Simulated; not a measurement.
# Zn16O15: the cost of one run

Computed with an electronic-structure code (DFT PBE, scalar-relativistic, plane waves, PAW, unless a step's input says otherwise).

1 further run of the same task is left out (set aside as unsound or not needed).

## Step 1: The structure to begin with

The structure is cubic, space group I-43m (No. 217). The conventional cell has a = 9.237 Å, b = 9.237 Å, c = 9.237 Å, α = 90.00°, β = 90.00°, γ = 90.00°. Zn (site symmetry 3m) has 3 O at 2.00 Å as nearest neighbours. Around Zn (site symmetry m) lie 4 O at 2.00 Å. O (site symmetry m) is surrounded by 4 Zn at 2.00 Å. O (site symmetry -42m) is surrounded by 4 Zn at 2.00 Å.

As a file:

```
CELL_PARAMETERS angstrom
-4.61868 4.61868 -4.61868
-4.61868 -4.61868 4.61868
4.61868 4.61868 4.61868
ATOMIC_POSITIONS crystal
Zn 0.75000 0.75000 0.50000
Zn 0.50000 0.00000 0.50000
Zn 0.50000 0.75000 0.75000
Zn 0.25000 0.25000 0.50000
Zn 0.25000 0.00000 0.75000
Zn 0.25000 0.75000 0.00000
Zn 0.00000 0.50000 0.50000
Zn 0.00000 0.25000 0.75000
Zn 0.00000 0.00000 0.00000
Zn 0.00000 0.75000 0.25000
Zn 0.75000 0.50000 0.75000
Zn 0.75000 0.25000 0.00000
Zn 0.75000 0.00000 0.25000
Zn 0.50000 0.50000 0.00000
Zn 0.50000 0.25000 0.25000
Zn 0.25000 0.50000 0.25000
O 0.75000 0.25000 0.75000
O 0.75000 0.00000 0.00000
O 0.50000 0.50000 0.75000
O 0.50000 0.25000 0.00000
O 0.50000 0.00000 0.25000
O 0.25000 0.75000 0.75000
O 0.25000 0.50000 0.00000
O 0.25000 0.25000 0.25000
O 0.25000 0.00000 0.50000
O 0.00000 0.75000 0.00000
O 0.00000 0.50000 0.25000
O 0.00000 0.25000 0.50000
O 0.75000 0.75000 0.25000
O 0.75000 0.50000 0.50000
O 0.50000 0.75000 0.50000
```

It is built from the cell relaxed beforehand with the same method (12.32 Å³/atom).

## Step 2: Setting up the jump

The supercell lacks one O atom, at fractional position (0.000, 0.000, 0.750), and holds 31 atoms. Atom 25 (O), 3.27 Å away, is to jump into the empty site. The cell is fixed.

## Step 3: Relaxing around the vacancy

Input file input.yaml:

```yaml
crystal:
  lattice:
    - [-4.6186772044, 4.6186772044, -4.6186772044]
    - [-4.6186772044, -4.6186772044, 4.6186772044]
    - [4.6186772044, 4.6186772044, 4.6186772044]
  atoms:
    - { symbol: Zn, position: [0.75, 0.75, 0.5] }
    - { symbol: Zn, position: [0.5, 0.0, 0.5] }
    - { symbol: Zn, position: [0.5, 0.75, 0.75] }
    - { symbol: Zn, position: [0.25, 0.25, 0.5] }
    - { symbol: Zn, position: [0.25, 0.0, 0.75] }
    - { symbol: Zn, position: [0.25, 0.75, 0.0] }
    - { symbol: Zn, position: [0.0, 0.5, 0.5] }
    - { symbol: Zn, position: [0.0, 0.25, 0.75] }
    - { symbol: Zn, position: [0.0, 0.0, 0.0] }
    - { symbol: Zn, position: [0.0, 0.75, 0.25] }
    - { symbol: Zn, position: [0.75, 0.5, 0.75] }
    - { symbol: Zn, position: [0.75, 0.25, 0.0] }
    - { symbol: Zn, position: [0.75, 0.0, 0.25] }
    - { symbol: Zn, position: [0.5, 0.5, 0.0] }
    - { symbol: Zn, position: [0.5, 0.25, 0.25] }
    - { symbol: Zn, position: [0.25, 0.5, 0.25] }
    - { symbol: O, position: [0.75, 0.25, 0.75] }
    - { symbol: O, position: [0.75, 0.0, 0.0] }
    - { symbol: O, position: [0.5, 0.5, 0.75] }
    - { symbol: O, position: [0.5, 0.25, 0.0] }
    - { symbol: O, position: [0.5, 0.0, 0.25] }
    - { symbol: O, position: [0.25, 0.75, 0.75] }
    - { symbol: O, position: [0.25, 0.5, 0.0] }
    - { symbol: O, position: [0.25, 0.25, 0.25] }
    - { symbol: O, position: [0.25, 0.0, 0.5] }
    - { symbol: O, position: [0.0, 0.75, 0.0] }
    - { symbol: O, position: [0.0, 0.5, 0.25] }
    - { symbol: O, position: [0.0, 0.25, 0.5] }
    - { symbol: O, position: [0.75, 0.75, 0.25] }
    - { symbol: O, position: [0.75, 0.5, 0.5] }
    - { symbol: O, position: [0.5, 0.75, 0.5] }
basis:
  ecutwfc: 420
kpoints:
  mp_grid: { grid: [4, 4, 4] }
hamiltonian:
  xc: pbe
scf:
  occupations: { method: gaussian, width: 0.05 }
output:
  forces: true
  stress: true
  eigenvalues: true
  write_density: true
  write_potential: true
  elf: true
  volumetric_format: npy
relax:
  adjacent_minimum: "off"
  f_tol: 0.02
  max_steps: 50
```

The run is started by

```console
> dft run input.yaml --threads 4 --pin off --max-ram 2560MiB --backend cpu --events-out ev --progress --plain --runs-dir out
```

Q: Estimate wall time and peak memory on 4 threads of Intel Xeon at 2.30GHz, shared host.

About 76 s, with a peak of 1.6 GiB.
